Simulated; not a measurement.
Does relaxation matter for the field gradients of ZrO2 with Nb replacing Zr?

Start: a supercell of ZrO2 (fluorite type, Fm-3m) built from an entry of the Crystallography Open Database (COD) (the entry's cell lengths or inner coordinates differ somewhat from later room-temperature determinations), with all atoms left at the host's positions.

```cif
data_Zr7NbO16
_symmetry_space_group_name_H-M 'Fm-3m'
_symmetry_Int_Tables_number 225
_cell_length_a 10.1400
_cell_length_b 10.1400
_cell_length_c 10.1400
_cell_angle_alpha 90.000
_cell_angle_beta 90.000
_cell_angle_gamma 90.000
loop_
_atom_site_label
_atom_site_type_symbol
_atom_site_symmetry_multiplicity
_atom_site_Wyckoff_symbol
_atom_site_fract_x
_atom_site_fract_y
_atom_site_fract_z
Nb Nb 4 a 0.0000 0.0000 0.0000
Zr2 Zr 24 d 0.2500 0.2500 0.0000
Zr8 Zr 4 b 0.5000 0.5000 0.5000
O9 O 32 f 0.1250 0.1250 0.1250
O12 O 32 f 0.6250 0.3750 0.3750
```

One atom of each set is listed; the run and its k-mesh use a cell of 24 atoms with edges of 7.17, 7.17, 7.17 Å.

Computed with an electronic-structure code: DFT, PBE, plane waves and PAW, scalar-relativistic, 420 eV cutoff, Γ-centred 3×3×3 k-points, Fermi–Dirac smearing 0.01 eV, cell charge +1.

The largest force at the start is 1.4 eV/Å. Relaxing the ions at fixed cell moves them by 0.068 Å at most (atom 24, O) and 0.041 Å rms. End positions:

Nb (0.0000, 0.0000, 0.0000)
Zr2 (0.2500, 0.2500, 0.0000)
Zr8 (0.5000, 0.5000, 0.5000)
O9 (0.1212, 0.1212, 0.1212)
O12 (0.6263, 0.3737, 0.3737)

```
site  moved (Å)              first shell before               first shell after  V_zz before (10²¹ V/m²)  η before
  Nb      0.000                   8 O at 2.20 Å                   8 O at 2.13 Å                     0.00         –
 Zr2      0.000                   8 O at 2.20 Å              8 O at 2.19–2.22 Å                    -1.39      0.96
  O9      0.068  1 Nb at 2.20 Å, 3 Zr at 2.20 Å  1 Nb at 2.13 Å, 3 Zr at 2.22 Å                     2.58      0.00
 O12      0.023                  4 Zr at 2.20 Å             4 Zr at 2.19–2.22 Å                     0.25      0.00
```

Q: What are V_zz and η after the relaxation?

A: 

| site | V_zz after | η after | change of V_zz |
| --- | --- | --- | --- |
| Nb | 0.00 | – | 0.00 |
| Zr2 | -2.03 | 0.23 | -0.64 |
| O9 | 1.92 | 0.00 | -0.66 |
| O12 | 0.75 | 0.00 | +0.50 |

The largest change of V_zz is on O9, from 2.58 to 1.92. In per cent, |V_zz| changes by +47 on Zr, -26 on O (all sites that start above 0.5). Where |V_zz| stays above 0.1, η moves most on Zr2, from 0.96 to 0.23. Other sites without a gradient aren't listed.

The defect repeats with the cell of 24 atoms, so it feels its images: sites between two images don't show the values beside a lone defect, and zeros or small values of η there can come from the images' arrangement. This high-symmetry form of ZrO2 is unstable when cold, to shifts of the oxygen columns, towards the tetragonal form. The symmetry of the cell holds that distortion back, wholly or in part, and it would change the field gradients, the more the larger the distortion. A uniform background compensates the cell's charge. Without spin–orbit coupling (the program notes it for Nb and Zr) the gradients can shift by some per cent, and by up to a factor of two, as the program warns. The cell keeps the host's lattice, where the PBE pressure is 6 GPa (in a charged cell this depends on the convention for the mean potential).
Before: The neighbours have not yet relaxed around the defect (largest force 1.4 eV/Å), so a real crystal will differ.
After: The relaxation keeps the site symmetry m-3m of the start, so the impurity can't leave its site; a start off the site could end lower.

Timing: of two timed runs behind this (inputs of 24 atoms), the shorter took 23 s of wall time and the longer 55 s, on one thread of Arm Neoverse V1. Launch command: `dft run input.yaml --threads 1 --pin off --max-ram 2560MiB --backend cpu --events-out ev --progress --plain --runs-dir out`. The machines were shared, and the program was a development build.
